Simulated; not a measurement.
The system is LaBi.

```
Bi La
1.0
     0.00000    3.28250    3.28250
     3.28250    0.00000    3.28250
     3.28250    3.28250    0.00000
Bi La
1 1
Cartesian
  3.2825 3.2825 3.2825
  0.0000 0.0000 0.0000
```

Base run:

- Program: an electronic-structure code
- Functional: LDA
- Potentials or basis: all-electron LAPW, scalar-relativistic
- Cutoff: 163 eV (chosen from the basis error)
- Basis error allowed: 0.001 eV/atom
- k mesh: 7 × 7 × 7
- Occupations: fermi-dirac, width 0.05 eV
- Spin: no spin polarisation
- Hubbard terms: La f U = 3 eV

Its results: band gap on the k mesh none (metal or under the smearing width); pressure -1.3 GPa.

Q: The run is repeated on the same cell with these changes: hubbard terms from La f U = 3 eV to La f U = 8 eV. What comes out?

A: Band gap on the k mesh none (metal or under the smearing width); pressure -0.8 GPa.

Caveats: U is the effective U less J, on atomic orbitals that reach past the spheres; spin-orbit coupling is left out, which moves the levels of the heavy elements; U without spin polarisation on a metal has little footing; the U is typed as a test and isn't derived for this compound.

Of two timed runs behind this (inputs of 2 atoms), the shorter took 4.9 s of wall time and the longer 5 s, on 2 threads of Arm Neoverse V2. Launch command: `dft run input.yaml --threads 2 --pin off --max-ram 6144MiB --backend cpu --events-out ev --progress --plain --runs-dir out`. The hosts were shared with other jobs. The program was a development build.
